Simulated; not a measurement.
CuO (Tenorite):

```
Cu O
1.0
     2.34465   -1.71340    0.00000
     2.34465    1.71340    0.00000
    -0.86055    0.00000    5.05944
Cu O
2 2
Direct
  0.49680 0.00320 0.50000
  0.00320 0.49680 0.00000
  0.40560 0.57140 0.75370
  0.57140 0.40560 0.25370
```

| Property | Result |
| --- | --- |
| Program | unnamed code |
| Task | single point |
| Functional | PBEsol |
| Potentials or basis | all-electron LAPW, scalar-relativistic |
| Cutoff | 461 eV (chosen from the basis error) |
| Basis error allowed | 0.001 eV/atom |
| k mesh | 10 × 10 × 5 |
| Occupations | fermi-dirac, width 0.05 eV |
| Spin | no spin polarisation |

On this cell: pressure -2.7 GPa; largest force 0.757 eV/Å; band gap on the k mesh none (metal or under the smearing width).

The same run follows on a disturbed copy (atoms moved at random, drawn with an rms of 0.05 Å):

```
CELL_PARAMETERS angstrom
2.34465 -1.71340 0.00000
2.34465 1.71340 0.00000
-0.86055 0.00000 5.05944
ATOMIC_POSITIONS crystal
Cu 0.50570 0.99000 0.49524
Cu 0.01154 0.50101 0.99728
O 0.40012 0.57752 0.76099
O 0.57635 0.41408 0.25814
```

Question: What does the disturbed cell give?

Answer: The energy (extrapolated to zero smearing) moves by +18.8 meV/atom; pressure -1.9 GPa; largest force 1.555 eV/Å; band gap on the k mesh none (metal or under the smearing width).

Forces in eV/Å, atoms in the order of the input:
```
Cu  -0.207  0.226  0.822
Cu  -1.065  0.488  0.771
O    0.864 -0.826 -0.994
O    0.408  0.112 -0.599
```

Stress tensor (GPa, compression positive):
```
-1.75  0.01 -2.08
 0.01 -0.34  0.66
-2.08  0.66 -3.61
```

Caveats: the run has no spin polarisation; semilocal functionals often make such compounds metallic where correlation or magnetic order opens a gap, which also shifts bond lengths.

Of two timed runs behind this (PBEsol single point; inputs of 4 atoms), the shorter needed 1.7 min of wall time and the longer 4.2 min, on 2 threads of Arm Neoverse V2. Launch command: `dft run input.yaml --threads 2 --pin off --max-ram 8192MiB --backend cpu --events-out ev --progress --plain --runs-dir out`. The hosts were shared with other jobs. The program was a development build.
